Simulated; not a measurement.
**NbPd3 under changes of volume**

One of the cells (14.902 Å³/atom); the others are scaled copies at fixed shape and fractional positions:

```xyz
4
Lattice="-1.9350 1.9350 3.9800 1.9350 -1.9350 3.9800 1.9350 1.9350 -3.9800" Properties=species:S:1:pos:R:3 pbc="T T T"
Pd    0.0000    0.0000    3.9800
Pd    1.9350    0.0000    1.9900
Pd    0.0000    1.9350    1.9900
Nb    0.0000    0.0000    0.0000
```

* Program: an electronic-structure code
* Functional: PBEsol
* Potentials or basis: built-in PAW
* Cutoff: 420 eV (not typed: the program's choice for these potentials)
* k mesh: 10 × 10 × 10
* Occupations: fermi-dirac, width 0.05 eV
* Spin: no spin polarisation

```tsv
volume (Å³/atom)	energy over the lowest point (meV/atom)	pressure (GPa)
14.008	?	?
14.306	22.54	11.5
14.604	6.39	6.0
14.902	0.00	1.0
15.200	2.28	-3.4
15.498	12.27	-7.2
15.796	29.08	-10.7
```

Problem. What does the run at 14.008 Å³/atom give?

Solution. Energy over the lowest point 49.68 meV/atom; pressure 17.8 GPa.

Worked out: A Birch-Murnaghan fit of order 3 (a polynomial in V^(-2/3)) to the other rows has its minimum at 14.97 Å³/atom with B0 = V·E''(V) = 228 GPa and B' = 5.0 at fixed shape and positions, which overstates the stiffness. It gives 49.70 meV/atom at 14.008 Å³/atom, against the run's 49.68, and -dE/dV = 17.8 GPa, against 17.8.

Energies are extrapolated to zero smearing.

Caveats: the PAW data sets come from PBE, with cores solved anew for the run's functional, which leaves a small shift of forces and pressure.

Time and hardware: 7 timed runs behind this (PBEsol single point; inputs of 4 atoms) needed 9.7 to 15 s of wall time each (median 11 s), on one thread of Intel Xeon at 2.3 GHz. Launch command: `dft run input.yaml --threads 1 --pin off --max-ram 3584MiB --backend cpu --events-out ev --progress --plain --runs-dir out`. The hosts were shared, and the program was a development build.
